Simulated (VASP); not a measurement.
The system is InAs.

```xyz
4
Lattice="4.3114 0.0000 0.0000 -2.1557 3.7338 0.0000 0.0000 0.0000 7.0888" Properties=species:S:1:pos:R:3 pbc="T T T"
In    0.0000    2.4892    0.0042
In    2.1557    1.2446    3.5486
As    0.0000    2.4892    2.6577
As    2.1557    1.2446    6.2021
```

Measurements of this composition are mostly on another form, of space group No. 216.

Base run:

| Property | Result |
| --- | --- |
| Program | VASP 6.6.1 |
| Functional | PBE |
| Potentials or basis | VASP PAW PBE potentials, release 64 (In_d, As) |
| Cutoff | 520 eV |
| k mesh | 7 × 7 × 4 |
| Occupations | gaussian, width 0.019 eV |
| Spin | no spin polarisation |

Its results: pressure 2.0 GPa; largest force 0.010 eV/Å.

Q: The run is repeated on the same cell with these changes: functional from PBE to MS2; occupations from gaussian, width 0.019 eV to fermi-dirac, width 0.05 eV. What comes out?

A: Pressure -0.4 GPa; largest force 0.003 eV/Å.

Caveats: the PAW data sets were made with another functional, which shifts forces and pressure a little (some runs).

Wall time of the runs with 4 atoms in the input: PBE single point, 44 s on one MPI rank of Intel Xeon Platinum 8488C (Sapphire Rapids); MS2 band structure, 6.5 min on one MPI rank of Intel Xeon 6975P-C (Granite Rapids). Each time covers all that its run computed. The hosts were shared with other jobs, which can slow a run.
